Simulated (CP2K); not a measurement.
The system is YSb.

```
Sb Y
1.0
     4.37699    0.00000    0.00000
     2.18850    3.79059    0.00000
     2.18850    1.26353    3.57380
Sb Y
1 1
Direct
  0.00000 0.00000 0.00000
  0.50000 0.50000 0.50000
```

Base run:

- Program: CP2K 2026.2
- Functional: PBEsol
- Potentials or basis: GTH_POTENTIALS Sb GTH-PBE-q5, Y GTH-PBE-q11; DZVP-MOLOPT-SR-GTH basis
- Density cutoff: 6123 eV
- k mesh: 6 × 6 × 6
- Occupations: fermi-dirac, width 0.05 eV
- Spin: no spin polarisation
- Hubbard terms: Y d U = 6.0 eV

Its results: band gap on the k mesh none (metal or under the smearing width).

The run is repeated on the same cell with these changes: hubbard terms from Y d U = 6.0 eV to Y d U = 8.0 eV. What comes out?

Band gap on the k mesh 0.34 eV, indirect (least direct gap 1.82 eV).

Caveats: this program's U acts on Mulliken populations of all basis functions of the shell, so it isn't the U of plane-wave codes; energies scatter by some meV and the pressure isn't listed; the basis of atomic orbitals isn't converged, which shifts pressures, moduli and gaps; the run breaks the cell's symmetry a little; the U is typed as a test and isn't derived for this compound; U without spin polarisation on a metal has little footing (some runs).

A k mesh can miss the band edges.

Run times: two timed runs behind this (PBEsol+U single point; inputs of 2 atoms) needed 58 s of wall time each, on one thread of Arm Neoverse V2. Launch command: `OMP_NUM_THREADS=1 cp2k.psmp -i ysb_scf.inp -o ysb_scf.out`. The hosts were shared, so the times are rough.
